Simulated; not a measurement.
**Bond compression in Sn$_{2}$Pt**

```yaml
crystal:
  lattice:
    - [0.00000, 3.21250, 3.21250]
    - [3.21250, 0.00000, 3.21250]
    - [3.21250, 3.21250, 0.00000]
  atoms:
    - { symbol: Sn, position: [0.25000, 0.25000, 0.25000] }
    - { symbol: Sn, position: [0.75000, 0.75000, 0.75000] }
    - { symbol: Pt, position: [0.00000, 0.00000, 0.00000] }
```

The cell is entry 9009035 of the Crystallography Open Database, unrelaxed; the entry departs somewhat from later or room-temperature determinations.

Its shortest bond, of 2.782 Å between atom 1 (Sn) and the nearest image of atom 3 (Pt), is scaled by moving both atoms along it, with the cell held and the other atoms too. The force apart is half the difference of the two atoms' forces along the bond; it holds the pull and push of their other neighbours too.

All numbers are PBE results (scalar-relativistic) from the program, with a Γ-centred 8×8×8 k mesh, Fermi–Dirac smearing of 0.05 eV, no spin polarisation. Methods: LAPW: all electrons, basis error target 1 meV/atom; PAW: frozen-core files, cutoff 420 eV; PAW (partial waves polarizable): frozen-core files, cutoff 420 eV.

Energies are extrapolated to zero smearing and count from the unscaled cell; pressure is positive in compression; gaps take the mesh and a band path. No temperature or zero-point motion is included.

Spin–orbit coupling is left out, which matters for the heavy atoms.

```csv
bond (Å),force apart (eV/Å),P LAPW (GPa),ΔE LAPW (eV/atom),P PAW − LAPW (GPa),ΔE PAW − LAPW (meV/atom),force PAW − LAPW (eV/Å)
2.782,0.00,?,0.000,0.02,0.0,0.000
2.615,1.22,7.08,0.031,0.02,0.0,0.001
2.448,3.24,10.14,0.151,0.02,0.0,0.002
1.947,27.18,49.5,?,0.22,3.5,0.127
1.781,52.91,85.2,4.232,1.41,27.0,0.981
```

(1) Give the missing entry: row "1.947", column "ΔE LAPW (eV/atom)".

(2) Fill in "P LAPW (GPa)" for the row "2.782".

(3) At the last bond length, how far does PAW (partial waves polarizable) lie from LAPW in pressure and in the largest force component?

(4) How do the Löwdin populations by LAPW change from the unscaled cell to the last row, on the two atoms of the bond?

Answers

(1) 2.082.

(2) 6.27.

(3) PAW (partial waves polarizable): +1.30 GPa, 0.524 eV/Å, on a LAPW pressure of 85.2 GPa.

(4) Sn1 5s 1.50 → 1.45, Sn1 5p 2.54 → 2.48, Pt3 5s 1.97 → 1.93, Pt3 5d 9.05 → 9.19 electrons an atom. These are projections on the shells that the free atoms fill; 0.19 e a cell lies outside them at the start and 0.21 e at the end.

Run times: 11 timed runs behind this (inputs of 3 atoms) took 3.4 s to 5 min of wall time each (median 9.5 s), on one thread of Intel Xeon 6975P-C (Granite Rapids). Launch command: `dft run input.yaml --threads 1 --pin off --max-ram 3072MiB --backend cpu --events-out ev --progress --plain --runs-dir out`. The hosts were shared, and the program was a development build.
